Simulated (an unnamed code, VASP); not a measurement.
# HfB: VASP beside the unnamed code

```
Hf B
1.0
     0.00000    2.31000    2.31000
     2.31000    0.00000    2.31000
     2.31000    2.31000    0.00000
Hf B
1 1
Direct
  0.50000 0.50000 0.50000
  0.00000 0.00000 0.00000
```

Alike in both runs: task relaxation of cell and atoms; functional BLYP; k mesh 10 × 10 × 10; occupations fermi-dirac, width 0.05 eV; no spin polarisation.

|  | VASP | unnamed code |
| --- | --- | --- |
| version | VASP 6.6.1 | unnamed code |
| potentials or method | VASP PAW PBE potentials, release 64 (Hf_pv, B) | unnamed-code PAW |
| plane-wave cutoff (eV) | 600 | 420 |
| valence electrons in the cell | 13 | 29 |

The unnamed code gave:

```
gap on the k mesh at the Fermi level, each at its own relaxed structure (eV) : none
relaxed volume (Å³/atom)                                                     : 14.59
relaxed cell length with the largest relative difference (Å)                 : 3.456
energy change over the relaxation (meV/atom)                                 : -225
```

What did VASP give for the same quantities?

gap on the k mesh at the Fermi level, each at its own relaxed structure (eV): none; relaxed volume (Å³/atom): 14.64; relaxed cell length with the largest relative difference (Å): 3.459; energy change over the relaxation (meV/atom): -239.

A gap of «none» marks a metal or a gap that the smearing closes. The two sets of potentials don't hold the same shells in valence.

Caveats: the volume moved by over 15 %; the PAW data sets were made with another functional, which shifts forces and pressure a little (VASP); the plane-wave basis is chosen anew once the cell has moved, so the energies of steps on either side of that aren't comparable (unnamed code); the PAW data sets come from PBE, with cores solved anew for the run's functional, which leaves a small shift of forces and pressure (unnamed code). BLYP gives volumes clearly too large for solids. Zero-point motion and thermal expansion aren't in these numbers.

Cost of the runs:

|  | VASP | unnamed code |
| --- | --- | --- |
| wall time | not given | 8.1 s |
| run on | 1 core | 2 threads |
| processor | Intel Xeon Platinum 8559C (Emerald Rapids) | Arm Neoverse V1 |
| launch command | `mpirun -np 1 vasp_std > vasp.out` | `dft run input.yaml --threads 2 --pin off --max-ram 5632MiB --backend cpu --events-out ev --progress --plain --runs-dir out` |

Each time is that of a single run on a shared host, so it is rough. The unnamed code's time covers its whole relaxation, of 7 steps. The unnamed code was a development build.
